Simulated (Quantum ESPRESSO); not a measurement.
# BiAu2 (Maldonite) (Fd-3m) in Quantum ESPRESSO: settings compared

One crystal, BiAu2 (Maldonite), is run at these levels: PBEsol, LDA; tasks: band structure, single point, equation of state.

All numbers are computed with Quantum ESPRESSO 7.5; they aren't measurements. Logs are shortened: lines on timing, memory, paths and dates and some standing lists are left out, and cuts for length are marked.

### Step 1. The structure

Symmetry: Fd-3m, No. 227, cubic system. The conventional cell has a = 7.942 Å, b = 7.942 Å, c = 7.942 Å, α = 90.00°, β = 90.00°, γ = 90.00°. Bi (site symmetry -43m) is surrounded by 12 Au at 3.29 Å and 4 Bi at 3.44 Å. Au (site symmetry -3m) is surrounded by 6 Au at 2.81 Å.

### Step 2. Band structure, PBEsol

pw.in reads:

```
&CONTROL
  calculation = 'scf'
  prefix = 'pwscf'
  outdir = './tmp'
  pseudo_dir = './pseudo'
  tprnfor = .true.
  tstress = .true.
  disk_io = 'low'
/
&SYSTEM
  ibrav = 0
  nat = 6
  ntyp = 2
  ecutwfc = 76
  nbnd = 68
  occupations = 'smearing'
  smearing = 'fd'
  degauss = 0.00367493
/
&ELECTRONS
  conv_thr = 1.2d-09
  electron_maxstep = 120
  mixing_beta = 0.5
/
ATOMIC_SPECIES
Bi   208.9804 Bi.upf
Au   196.9666 Au.upf
CELL_PARAMETERS angstrom
   0.0000000000    3.9710000000    3.9710000000
   3.9710000000    0.0000000000    3.9710000000
   3.9710000000    3.9710000000    0.0000000000
ATOMIC_POSITIONS crystal
Bi     0.7500000000    0.7500000000    0.7500000000
Bi     0.5000000000    0.5000000000    0.5000000000
Au     0.1250000000    0.6250000000    0.1250000000
Au     0.1250000000    0.1250000000    0.6250000000
Au     0.6250000000    0.1250000000    0.1250000000
Au     0.1250000000    0.1250000000    0.1250000000
K_POINTS automatic
6 6 6 0 0 0
```

bands.in reads:

```
&CONTROL
  calculation = 'bands'
  prefix = 'pwscf'
  outdir = './tmp'
  pseudo_dir = './pseudo'
  disk_io = 'low'
  verbosity = 'high'
/
&SYSTEM
  ibrav = 0
  nat = 6
  ntyp = 2
  ecutwfc = 76
  nbnd = 68
  occupations = 'smearing'
  smearing = 'fd'
  degauss = 0.00367493
/
&ELECTRONS
  conv_thr = 1d-08
  electron_maxstep = 120
  mixing_beta = 0.5
  diago_full_acc = .true.
  startingwfc = 'random'
/
ATOMIC_SPECIES
Bi   208.9804 Bi.upf
Au   196.9666 Au.upf
CELL_PARAMETERS angstrom
   0.0000000000    3.9710000000    3.9710000000
   3.9710000000    0.0000000000    3.9710000000
   3.9710000000    3.9710000000    0.0000000000
ATOMIC_POSITIONS crystal
Bi     0.7500000000    0.7500000000    0.7500000000
Bi     0.5000000000    0.5000000000    0.5000000000
Au     0.1250000000    0.6250000000    0.1250000000
Au     0.1250000000    0.1250000000    0.6250000000
Au     0.6250000000    0.1250000000    0.1250000000
Au     0.1250000000    0.1250000000    0.1250000000
K_POINTS crystal
60
 0.0000000000  0.0000000000  0.0000000000 1
 0.0625000000  0.0000000000  0.0625000000 1
 0.1250000000  0.0000000000  0.1250000000 1
 0.1875000000  0.0000000000  0.1875000000 1
 0.2500000000  0.0000000000  0.2500000000 1
 0.3125000000  0.0000000000  0.3125000000 1
 0.3750000000  0.0000000000  0.3750000000 1
 0.4375000000  0.0000000000  0.4375000000 1
 0.5000000000  0.0000000000  0.5000000000 1
 0.5000000000  0.0625000000  0.5625000000 1
 0.5000000000  0.1250000000  0.6250000000 1
 0.5000000000  0.1875000000  0.6875000000 1
 0.5000000000  0.2500000000  0.7500000000 1
 0.4375000000  0.3125000000  0.7500000000 1
 0.3750000000  0.3750000000  0.7500000000 1
 0.3375000000  0.3375000000  0.6750000000 1
 0.3000000000  0.3000000000  0.6000000000 1
 0.2625000000  0.2625000000  0.5250000000 1
 0.2250000000  0.2250000000  0.4500000000 1
 0.1875000000  0.1875000000  0.3750000000 1
 0.1500000000  0.1500000000  0.3000000000 1
 0.1125000000  0.1125000000  0.2250000000 1
 0.0750000000  0.0750000000  0.1500000000 1
 0.0375000000  0.0375000000  0.0750000000 1
 0.0000000000  0.0000000000  0.0000000000 1
 0.0625000000  0.0625000000  0.0625000000 1
 0.1250000000  0.1250000000  0.1250000000 1
 0.1875000000  0.1875000000  0.1875000000 1
 0.2500000000  0.2500000000  0.2500000000 1
 0.3125000000  0.3125000000  0.3125000000 1
 0.3750000000  0.3750000000  0.3750000000 1
 0.4375000000  0.4375000000  0.4375000000 1
 0.5000000000  0.5000000000  0.5000000000 1
 0.5250000000  0.4500000000  0.5250000000 1
 0.5500000000  0.4000000000  0.5500000000 1
 0.5750000000  0.3500000000  0.5750000000 1
 0.6000000000  0.3000000000  0.6000000000 1
 0.6250000000  0.2500000000  0.6250000000 1
 0.5833333333  0.2500000000  0.6666666667 1
 0.5416666667  0.2500000000  0.7083333333 1
 0.5000000000  0.2500000000  0.7500000000 1
 0.5000000000  0.2857142857  0.7142857143 1
 0.5000000000  0.3214285714  0.6785714286 1
 0.5000000000  0.3571428571  0.6428571429 1
 0.5000000000  0.3928571429  0.6071428571 1
 0.5000000000  0.4285714286  0.5714285714 1
 0.5000000000  0.4642857143  0.5357142857 1
 0.5000000000  0.5000000000  0.5000000000 1
 0.4821428571  0.4821428571  0.5357142857 1
 0.4642857143  0.4642857143  0.5714285714 1
 0.4464285714  0.4464285714  0.6071428571 1
 0.4285714286  0.4285714286  0.6428571429 1
 0.4107142857  0.4107142857  0.6785714286 1
 0.3928571429  0.3928571429  0.7142857143 1
 0.3750000000  0.3750000000  0.7500000000 1
 0.6250000000  0.2500000000  0.6250000000 1
 0.5937500000  0.1875000000  0.5937500000 1
 0.5625000000  0.1250000000  0.5625000000 1
 0.5312500000  0.0625000000  0.5312500000 1
 0.5000000000  0.0000000000  0.5000000000 1
```

Potentials or basis: PseudoDojo 0.4.1 SR PBEsol standard.

The run is started by

```console
$ OMP_NUM_THREADS=1 mpirun -n 2 pw.x -nk 2 -in pw.in > pw.out
$ OMP_NUM_THREADS=1 mpirun -n 2 pw.x -nk 2 -in bands.in > bands.out
```

pw.out:

```text
This program is part of the open-source Quantum ESPRESSO suite
     for quantum simulation of materials; please cite
[... 13 lines left out ...]
     --------------------
     sticks:   dense  smooth     PW     G-vecs:    dense   smooth      PW
     Sum        2347    2347    661                75457    75457   11191

     Using Slab Decomposition

     bravais-lattice index     =            0
     lattice parameter (alat)  =      10.6124  a.u.
     unit-cell volume          =     845.1353 (a.u.)^3
     number of atoms/cell      =            6
     number of atomic types    =            2
     number of electrons       =       106.00
     number of Kohn-Sham states=           68
     kinetic-energy cutoff     =      76.0000  Ry
     charge density cutoff     =     304.0000  Ry
     scf convergence threshold =      1.2E-09
     mixing beta               =       0.5000
     number of iterations used =            8  plain     mixing
     Exchange-correlation= PBESOL
                           (   1   4  10   8   0   0   0)

     celldm(1)=  10.612403  celldm(2)=   0.000000  celldm(3)=   0.000000
     celldm(4)=   0.000000  celldm(5)=   0.000000  celldm(6)=   0.000000

     crystal axes: (cart. coord. in units of alat)
               a(1) = (   0.000000   0.707107   0.707107 )
               a(2) = (   0.707107   0.000000   0.707107 )
               a(3) = (   0.707107   0.707107   0.000000 )

     reciprocal axes: (cart. coord. in units 2 pi/alat)
               b(1) = ( -0.707107  0.707107  0.707107 )
               b(2) = (  0.707107 -0.707107  0.707107 )
               b(3) = (  0.707107  0.707107 -0.707107 )

     PseudoPot. # 1 for Bi read from file:
     Bi.upf
     Pseudo is Norm-conserving + core correction, Zval = 15.0
     Generated using ONCVPSP code by D. R. Hamann
     Using radial grid of 1472 points,  6 beta functions with:
                l(1) =   0
                l(2) =   0
                l(3) =   1
                l(4) =   1
                l(5) =   2
                l(6) =   2

     PseudoPot. # 2 for Au read from file:
     Au.upf
     Pseudo is Norm-conserving + core correction, Zval = 19.0
     Generated using ONCVPSP code by D. R. Hamann
     Using radial grid of 1340 points,  7 beta functions with:
[... 123 lines left out ...]
    27.6123  27.6123  27.6123  30.6086
[... 75 lines left out ...]
   -88.5202 -88.5141 -88.5110 -88.5110 -39.9611 -39.8722 -39.8597 -39.8550
   -39.8262 -39.8142 -39.8063 -39.7823 -39.7779 -39.7591 -39.7531 -39.7440
    -5.8596  -5.8569  -5.8303  -5.8141  -5.8088  -5.7771  -5.7717  -5.7673
    -5.7371  -5.7352   5.1238   6.5136   9.4649  11.0371  11.1428  11.3603
    11.6038  11.8650  11.8687  12.1450  12.5172  12.5855  12.6197  12.8779
    13.0671  13.1993  13.4245  13.8186  13.8590  13.9522  14.1306  14.3399
    14.4812  15.0257  15.5897  15.7635  16.6759  17.8626  18.8874  19.3873
    19.5697  20.2481  22.0211  22.7671  23.4499  23.6202  25.4672  25.9563
    26.4832  26.5757  28.2222  28.5368

          k = 0.0000-0.2357 0.2357 (  9463 PWs)   bands (ev):

   -88.5217 -88.5126 -88.5110 -88.5110 -39.9843 -39.8767 -39.8698 -39.8658
   -39.8355 -39.8273 -39.7811 -39.7614 -39.7590 -39.7577 -39.7494 -39.7423
    -5.8545  -5.8536  -5.8388  -5.8192  -5.8148  -5.7712  -5.7667  -5.7570
    -5.7419  -5.7395   4.6595   7.0416   9.4055  10.9386  11.0815  11.1062
    11.2730  11.5619  11.7720  11.8342  12.1520  12.6350  13.1632  13.1954
    13.5532  13.8003  13.8041  13.8782  13.9454  13.9767  14.1271  14.8590
    15.1167  15.2358  15.8807  16.0537  16.0822  16.8520  18.5868  18.9918
    19.2562  20.8511  20.8806  22.2489  23.2309  23.4484  24.5506  24.6526
    26.5000  26.7481  28.0232  29.9666
[... 27 lines left out ...]
   -88.5186 -88.5156 -88.5110 -88.5110 -39.9369 -39.8864 -39.8470 -39.8427
   -39.8317 -39.8241 -39.7852 -39.7849 -39.7800 -39.7747 -39.7725 -39.7456
    -5.8652  -5.8591  -5.8223  -5.8002  -5.7993  -5.7911  -5.7859  -5.7713
    -5.7349  -5.7293   5.5220   6.1646   9.6307  10.9619  11.2473  11.5702
    11.6751  11.7816  12.0956  12.1517  12.2173  12.2996  12.4634  12.7770
    13.1204  13.3343  13.5527  13.6622  13.7402  13.7593  13.9269  14.1901
    14.2228  14.5734  15.7711  16.2022  16.6938  17.7860  18.9245  19.6276
    20.2158  20.3515  22.9606  23.3723  23.6364  24.1098  25.4691  25.6563
    25.6798  27.0730  27.1448  27.2792

          k =-0.7071 0.0000 0.0000 (  9432 PWs)   bands (ev):

   -88.5171 -88.5171 -88.5110 -88.5110 -39.9150 -39.9150 -39.8204 -39.8204
   -39.8165 -39.8165 -39.8108 -39.8108 -39.7968 -39.7968 -39.7463 -39.7463
    -5.8599  -5.8599  -5.8222  -5.8222  -5.7919  -5.7919  -5.7711  -5.7711
    -5.7343  -5.7343   5.8309   5.8309  10.4693  10.4693  11.5029  11.5029
    11.8640  11.8640  11.8791  11.8791  12.4049  12.4049  12.7689  12.7689
    13.0027  13.0027  13.1878  13.1878  13.5295  13.5295  14.0050  14.0050
    14.0987  14.0987  15.7814  15.7814  18.4946  18.4946  20.2477  20.2477
    20.5215  20.5215  22.2084  22.2084  23.2349  23.2349  25.2096  25.2096
    25.4288  25.4288  26.5980  26.5980
[... 15 lines left out ...]
   -88.5186 -88.5156 -88.5110 -88.5110 -39.9367 -39.8877 -39.8470 -39.8439
   -39.8303 -39.8096 -39.8090 -39.7828 -39.7815 -39.7736 -39.7587 -39.7510
    -5.8643  -5.8604  -5.8204  -5.8041  -5.7975  -5.7918  -5.7830  -5.7732
    -5.7337  -5.7301   5.5232   6.1619   9.6740  10.8079  11.2671  11.6300
    11.6866  11.8405  11.9829  12.1195  12.2243  12.3500  12.5910  12.8433
    13.0217  13.2532  13.5149  13.6051  13.6884  13.8725  13.9730  14.1765
    14.2204  14.8144  15.7237  15.9695  16.6563  17.6190  19.2263  19.8797
    20.1995  20.4467  22.4380  23.2266  23.3114  24.3859  25.2881  25.6884
    26.5533  26.6777  27.2997  27.8547

          k =-0.7071 0.2357 0.0000 (  9476 PWs)   bands (ev):

   -88.5171 -88.5171 -88.5110 -88.5110 -39.9126 -39.9126 -39.8392 -39.8392
   -39.8133 -39.8133 -39.8072 -39.8072 -39.7794 -39.7794 -39.7544 -39.7544
    -5.8630  -5.8630  -5.8124  -5.8124  -5.7927  -5.7927  -5.7800  -5.7800
    -5.7312  -5.7312   5.8490   5.8490  10.2314  10.2314  11.5652  11.5652
    11.7586  11.7586  11.9032  11.9032  12.5109  12.5109  12.6190  12.6190
    13.1612  13.1612  13.3061  13.3061  13.7782  13.7782  13.9862  13.9862
    14.3604  14.3604  15.8643  15.8643  17.3028  17.3028  20.1762  20.1762
    20.5183  20.5183  22.4444  22.4444  23.8795  23.8795  25.0903  25.0903
    26.2415  26.2415  27.8441  27.8441

     the Fermi energy is    17.1245 ev

!    total energy              =   -1507.11614383 Ry
     estimated scf accuracy    <          3.6E-10 Ry
     smearing contrib. (-TS)   =      -0.00119267 Ry
     internal energy E=F+TS    =   -1507.11495116 Ry

     The total energy is F=E-TS. E is the sum of the following terms:
     one-electron contribution =    -510.27724541 Ry
     hartree contribution      =     314.27622384 Ry
     xc contribution           =    -286.97108255 Ry
     ewald contribution        =   -1024.14284703 Ry

     convergence has been achieved in   8 iterations

     Forces acting on atoms (cartesian axes, Ry/au):

     atom    1 type  1   force =    -0.00000000    0.00000000   -0.00000000
     atom    2 type  1   force =     0.00000000   -0.00000000    0.00000000
     atom    3 type  2   force =    -0.00000000    0.00000000   -0.00000000
     atom    4 type  2   force =     0.00000000    0.00000000   -0.00000000
     atom    5 type  2   force =    -0.00000000   -0.00000000   -0.00000000
     atom    6 type  2   force =    -0.00000000    0.00000000    0.00000000

     Total force =     0.000000     Total SCF correction =     0.000000

     Computing stress (Cartesian axis) and pressure

          total   stress  (Ry/bohr**3)                   (kbar)     P=        0.64
   0.00000436  -0.00000000  -0.00000000            0.64       -0.00       -0.00
  -0.00000000   0.00000436  -0.00000000           -0.00        0.64       -0.00
  -0.00000000  -0.00000000   0.00000436           -0.00       -0.00        0.64

=------------------------------------------------------------------------------=
   JOB DONE.
=------------------------------------------------------------------------------=
```

Run time: 6.7 min. Hardware: 2 MPI ranks of Arm Neoverse V2, shared host; peak memory 0.82 GiB.

What came out:

```
Free energy            : -20505.3598 eV
Pressure               : 0.1 GPa
Band gap on the k mesh : none (metal or under the smearing width)
```

Levels at the corners of the path, in eV from the Fermi level:
```
point  band 50  band 51  band 52  band 53  band 54  band 55  band 56  band 57
    Γ    -1.51    -1.51    -1.51     0.13     0.13     0.13     0.21     2.23
    X    -3.03    -1.34    -1.34     1.37     1.37     3.12     3.12     3.40
    W    -2.62    -1.13    -1.13    -0.33    -0.33     3.05     3.05     3.40
    K    -2.70    -1.35    -1.11     0.13     0.54     2.30     2.74     3.28
    Γ    -1.51    -1.51    -1.51     0.13     0.13     0.13     0.21     2.23
    L    -1.85    -1.85    -1.51     0.42     0.74     0.74     2.34     3.59
    U    -2.70    -1.35    -1.11     0.13     0.54     2.30     2.74     3.28
    W    -2.62    -1.13    -1.13    -0.33    -0.33     3.05     3.05     3.40
    L    -1.85    -1.85    -1.51     0.42     0.74     0.74     2.34     3.59
    K    -2.70    -1.35    -1.11     0.13     0.54     2.30     2.74     3.28
    U    -2.70    -1.35    -1.11     0.13     0.54     2.30     2.74     3.28
    X    -3.03    -1.34    -1.34     1.37     1.37     3.12     3.12     3.40
```

Caveat: spin-orbit coupling is left out, which moves the levels of the heavy elements.

### Step 3. Single point, LDA, 19.62 Å³/atom

pw.in, as its differences from that of step 2:

```diff
@@ -5,5 +5,4 @@
   pseudo_dir = './pseudo'
-  tprnfor = .true.
   tstress = .true.
-  disk_io = 'low'
+  disk_io = 'nowf'
 /
@@ -13,3 +12,3 @@
   ntyp = 2
-  ecutwfc = 76
+  ecutwfc = 70
   nbnd = 68
@@ -28,5 +27,5 @@
 CELL_PARAMETERS angstrom
-   0.0000000000    3.9710000000    3.9710000000
-   3.9710000000    0.0000000000    3.9710000000
-   3.9710000000    3.9710000000    0.0000000000
+   0.0000000000    3.8899364377    3.8899364377
+   3.8899364377    0.0000000000    3.8899364377
+   3.8899364377    3.8899364377    0.0000000000
 ATOMIC_POSITIONS crystal
```

Potentials or basis: PseudoDojo 0.4.1 SR LDA standard.

The run is started by

```console
$ OMP_NUM_THREADS=1 mpirun -n 2 pw.x -nk 2 -in pw.in > pw.out
```

Wall time 65 s (2 MPI ranks of Arm Neoverse V2, shared host); peak memory 0.4 GiB.

Results (log left out):

* Free energy: -20519.1840 eV
* Pressure: 5.3 GPa
* Band gap on the k mesh: none (metal or under the smearing width)

Caveat: spin-orbit coupling is left out, which moves the levels of the heavy elements.

(Part 1 of 2 ends here.)
